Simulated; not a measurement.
**SiO2: do the settings matter for the field gradients?**

Cell: a computed structure from the Materials Project (it need not be an observed phase), atoms as given.

Space group Ama2 (No. 40); a = 8.2771, b = 8.8087, c = 4.9620 Å.

```
site  Wyckoff  site symmetry       x       y       z
  Si       8c              1  0.9373  0.1642  0.5045
  O5       4a            ..2  0.0000  0.0000  0.6034
  O6       8c              1  0.5433  0.7833  0.2486
  O7       4b            m..  0.2500  0.8438  0.4174
```

One atom of each set is listed; the run and its k-mesh use a cell of 12 atoms with edges of 8.28, 5.06, 5.06 Å.

Reference run. The numbers come from a DFT calculation (PBE, plane waves and PAW, scalar-relativistic, 420 eV cutoff, Γ-centred 3×6×6 k-points, Fermi–Dirac smearing 0.02 eV).

(1) The input is changed as follows: `scf.occupations.width`: 0.02 → not typed; `scf.occupations.method`: fermi_dirac → tetrahedron; `total_charge`: not typed → 1. What happens to V_zz (10²¹ V/m²) and η?

Results:

(1) 

| site | V_zz reference | η reference | V_zz changed | η changed |
| --- | --- | --- | --- | --- |
| Si | -0.096 | 0.05 | -0.099 | 0.51 |
| O5 | 9.18 | 0.18 | 7.55 | 0.33 |
| O6 | 9.32 | 0.16 | 7.76 | 0.17 |
| O7 | 9.39 | 0.13 | 7.52 | 0.64 |

The largest change of V_zz is on O7, from 9.39 to 7.52. In per cent, |V_zz| changes by -20 to -17 on O (all sites that start above 2). Where |V_zz| stays above 0.1 and the axes keep their order, η moves most on O7, from 0.13 to 0.64. On O6, O5 V_xx and V_yy change places (or their axes turn by over 50°), so the two values of η hide a larger change. The changed cell holds a charge of +1 on a uniform background, so it isn't the neutral crystal. It has an odd number of electrons and no spin polarisation, so the extra carrier is shared by both spins and spread out, where a real one carries spin and can localise. The gap no longer holds the Fermi energy in the changed run, so its gradients also hang on the k-mesh and the smearing. SCF iterations: 7 and 9. New warnings: band table not solved further, tetrahedron derivatives may miss energy slope.

On the reference run: At this cell the principal stresses reach 5 GPa in size with PBE, which can matter for small gradients. The largest force is 0.3 eV/Å, so the atoms aren't at the calculated equilibrium and relaxing them would move these values.

Run times: of two timed runs behind this (inputs of 12 atoms), the shorter needed 18 s of wall time and the longer 25 s, on one thread of Arm Neoverse V2. Launch command: `dft run input.yaml --threads 1 --pin off --max-ram 2560MiB --backend cpu --events-out ev --progress --plain --runs-dir out`. The hosts were shared, and the program was a development build.
